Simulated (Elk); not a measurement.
Deep levels in TiGa

```
Ti Ga
1.0
     2.79596    0.00000    0.00000
     0.00000    2.79596    0.00000
     0.00000    0.00000    3.95289
Ti Ga
1 1
Direct
  0.50000 0.50000 0.50000
  0.00000 0.00000 0.00000
```

Atoms are numbered in the order listed.

The conventional cell has a = 2.796 Å, b = 2.796 Å, c = 3.953 Å, α = 90.00°, β = 90.00°, γ = 90.00°. Ti (atom 1) has 8 Ga at 2.80 Å and 4 Ti at 2.80 Å as nearest neighbours. Ga (atom 2) has 8 Ti at 2.80 Å and 4 Ga at 2.80 Å as nearest neighbours.

The cell is the one relaxed in the Materials Project (mp-2767), not relaxed further here; entries there can be hypothetical.

Spin polarisation is left out, and whether a magnetic state lies lower isn't shown here.

Theory: DFT, PBE, all-electron APW+lo, Dirac cores, scalar-relativistic bands (Elk 11.2.3 with local patches).

Sampling and basis: a Γ-centred 10×10×7 k mesh, Fermi–Dirac smearing of 0.0272 eV, R·Kmax = 8 on the mean sphere radius, lmax = 10, no spin polarisation; no run of a second program bears this one out, and levels, gaps and moments can depend on Elk's basis and start.

Levels are Kohn–Sham eigenvalues in eV below the Fermi level. Cores are solved by the Dirac equation on point nuclei, without Breit or QED terms; the bands are scalar-relativistic. These are initial-state values: measured binding energies are usually larger (except deep s levels of the heaviest atoms), while splittings and shifts carry over better.

Ti1 (sphere radius 2.40 bohr, 20.42 e inside): 1s 4862.2, 2s 530.92, 2p1/2 442.09, 2p3/2 436.32
Ga2 (sphere radius 2.40 bohr, 29.86 e inside): 1s 10222.3, 2s 1257.17, 2p1/2 1112.31, 2p3/2 1084.65, 3s 143.41, 3p1/2 96.60, 3p3/2 92.97

What are the spin–orbit splittings of the core shells of Ti1?

2p 5.8 eV.

Shifts from these values (positive: deeper below the Fermi level) under changes of the run:

```tsv
change	Ti1 1s (eV)	Ti1 2p3/2 (eV)	Ga2 1s (eV)	Ga2 3p3/2 (eV)
volume scaled by 0.9405	-0.22	-0.21	+0.02	+0.05
volume scaled by 1.03	+0.10	+0.10	0.00	-0.01
```

Run times: 3 timed runs behind this (inputs of 2 atoms) took 34 to 44 s of wall time each, on one thread of Intel Xeon Platinum 8488C (Sapphire Rapids), where recorded. Launch command of the longest: `OMP_NUM_THREADS=1 elk`. Some hosts were shared with other jobs.
